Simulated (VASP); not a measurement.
# MgPd3: equation of state with PBE

MgPd3:

```
Pd Mg
1.0
     3.93603    0.00000    0.00000
     0.00000    3.93603    0.00000
     0.00000    0.00000    3.93603
Pd Mg
3 1
Direct
  0.50000 0.00000 0.50000
  0.50000 0.50000 0.00000
  0.00000 0.50000 0.50000
  0.00000 0.00000 0.00000
```

The cell comes from a database or a generator and needn't be the stable form of this composition.

| Quantity | Value |
| --- | --- |
| Program | VASP 6.6.1 |
| Task | equation of state |
| Functional | PBE |
| Potentials or basis | VASP PAW PBE potentials, release 64 (Pd, Mg) |
| Cutoff | 520 eV |
| k mesh | 7 × 7 × 7 |
| Occupations | fermi-dirac, width 0.05 eV |
| Spin | no spin polarisation |

The equilibrium volume is 15.62 Å³/atom, the bulk modulus is 130 GPa and the pressure derivative of the bulk modulus is 5.1.

Energy against volume, from the lowest point:
```tsv
volume (Å³/atom)	energy (meV/atom)
14.330	51.34
14.635	28.60
14.940	12.97
15.245	3.68
15.549	0.00
15.854	1.30
16.159	7.01
```

All runs of the series together: 5 min on 1 thread of Intel(R) Xeon(R) Platinum 8375C CPU @ 2.90GHz (Ice Lake), on a shared host.
